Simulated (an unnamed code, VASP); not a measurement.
## Al11BH36 (a cell with a defect) in VASP and in the unnamed code

```
CELL_PARAMETERS angstrom
0.00000 7.35553 5.77509
5.38062 0.00000 5.77509
5.38062 7.35553 0.00000
ATOMIC_POSITIONS crystal
B 0.25000 0.25000 0.75000
Al 0.75000 0.75000 0.25000
Al 0.99874 0.99874 0.50126
Al 0.50126 0.50126 0.99874
Al 0.64152 0.34571 0.44445
Al 0.15429 0.85848 0.93168
Al 0.34571 0.64152 0.56832
Al 0.85848 0.15429 0.05555
Al 0.30591 0.19409 0.09564
Al 0.81452 0.68548 0.60092
Al 0.19409 0.30591 0.40436
Al 0.68548 0.81452 0.89908
H 0.49798 0.00202 0.00073
H 0.00202 0.49798 0.49927
H 0.75000 0.25000 0.25000
H 0.25000 0.75000 0.75000
H 0.78626 0.50217 0.30049
H 0.27926 0.05391 0.78745
H 0.50217 0.78626 0.41107
H 0.05391 0.27926 0.87937
H 0.15631 0.04278 0.25646
H 0.66055 0.54141 0.75318
H 0.04278 0.15631 0.54445
H 0.54141 0.66055 0.04487
H 0.71374 0.99783 0.19951
H 0.22074 0.44609 0.71255
H 0.99783 0.71374 0.08893
H 0.44609 0.22074 0.62063
H 0.34369 0.45722 0.24354
H 0.83945 0.95859 0.74682
H 0.45722 0.34369 0.95555
H 0.95859 0.83945 0.45513
H 0.02951 0.99209 0.10965
H 0.50791 0.47049 0.63125
H 0.99209 0.02951 0.86875
H 0.47049 0.50791 0.39035
H 0.12960 0.37040 0.23434
H 0.63007 0.86993 0.72921
H 0.37040 0.12960 0.26566
H 0.86993 0.63007 0.77079
H 0.80039 0.17793 0.50019
H 0.32207 0.69961 0.97851
H 0.17793 0.80039 0.52149
H 0.69961 0.32207 0.99981
H 0.26439 0.23561 0.91851
H 0.75787 0.74213 0.43788
H 0.23561 0.26439 0.58149
H 0.74213 0.75787 0.06212
```

Alike in both runs: functional PBE; k mesh 3 × 3 × 3; occupations fermi-dirac, width 0.01 eV; no spin polarisation.

The unnamed code relaxed the structure, and its values are those at the end. VASP's run is a single point on that final structure, the one shown.

```csv
,VASP,unnamed code
version,VASP 6.6.1,unnamed code
potentials or method,"VASP PAW PBE potentials, release 64 (B, Al, H)","plane-wave PAW, scalar-relativistic"
plane-wave cutoff (eV),520,420
valence electrons in the cell,72,72
```

|  | VASP | unnamed code | unnamed code less VASP |
| --- | --- | --- | --- |
| gap on the k mesh at the Fermi level (eV) | 2.50 | 2.50 | +0.006 |
| pressure (GPa) | -0.6 | -0.4 | +0.19 |
| rms of the force components (eV/Å) | 0.004 | 0.003 | -0.0004 |

The functional is the same, so the differences come from potentials, cutoffs and numerics. The unnamed code warned: «stress_scf_threshold_loose».

Time and hardware:

|  | VASP | unnamed code |
| --- | --- | --- |
| wall time | not given | 109 s |
| run on | 1 core | 1 thread |
| processor | Intel Xeon Platinum 8488C (Sapphire Rapids) | Arm Neoverse V2 |
| launch command | `mpirun -np 1 vasp_std > vasp.out` | `dft run input.yaml --threads 1 --pin off --max-ram 2560MiB --backend cpu --events-out ev --progress --plain --runs-dir out` |

Each run was timed once on a shared host, so it is rough. The unnamed code's time covers its whole relaxation, of 7 steps. The unnamed code was a development build. These times show the scale of the cost.
